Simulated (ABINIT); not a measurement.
Crystal: MgSe.

```
CELL_PARAMETERS angstrom
0.00000 2.72550 2.72550
2.72550 0.00000 2.72550
2.72550 2.72550 0.00000
ATOMIC_POSITIONS crystal
Se 0.50000 0.50000 0.50000
Mg 0.00000 0.00000 0.00000
```

| Property | Result |
| --- | --- |
| Program | ABINIT 10.8.3 (patched build) |
| Task | relaxation of cell and atoms |
| Functional | PBE |
| Potentials or basis | JTH PAW PBE v2.0 |
| Cutoff | 517 eV |
| k mesh | 8 × 8 × 8 |
| Occupations | fermi-dirac, width 0.05 eV |
| Spin | no spin polarisation |

At the start: pressure 2.1 GPa; volume 20.25 Å³/atom.

Task: Where does the relaxation end?

Result: Over 4 steps the energy falls by 4.2 meV/atom and the volume is 20.92 Å³/atom (+3.3 %); space group Fm-3m (No. 225, to 0.05 Å).

The path:
```
step  energy change (eV)  largest force (eV/Å)  pressure (GPa)  volume (Å³)
   1              0.0000                0.0000            2.11        40.49
   2             -0.0030                0.0000            1.66        40.75
   3             -0.0084                0.0000            0.09        41.77
   4             -0.0084                0.0000            0.00        41.83
```

Final structure:
```yaml
crystal:
  lattice:
    - [0.00000, 2.75521, 2.75521]
    - [2.75521, 0.00000, 2.75521]
    - [2.75521, 2.75521, 0.00000]
  atoms:
    - { symbol: Se, position: [0.50000, 0.50000, 0.50000] }
    - { symbol: Mg, position: [0.00000, 0.00000, 0.00000] }
```

Cost: the PBE cell relaxation behind this (2 atoms in its input) took 46 s (wall time) on one thread of Arm Neoverse V1. Launch command: `abinit run.abi > log 2>&1`. The host was shared with other jobs.
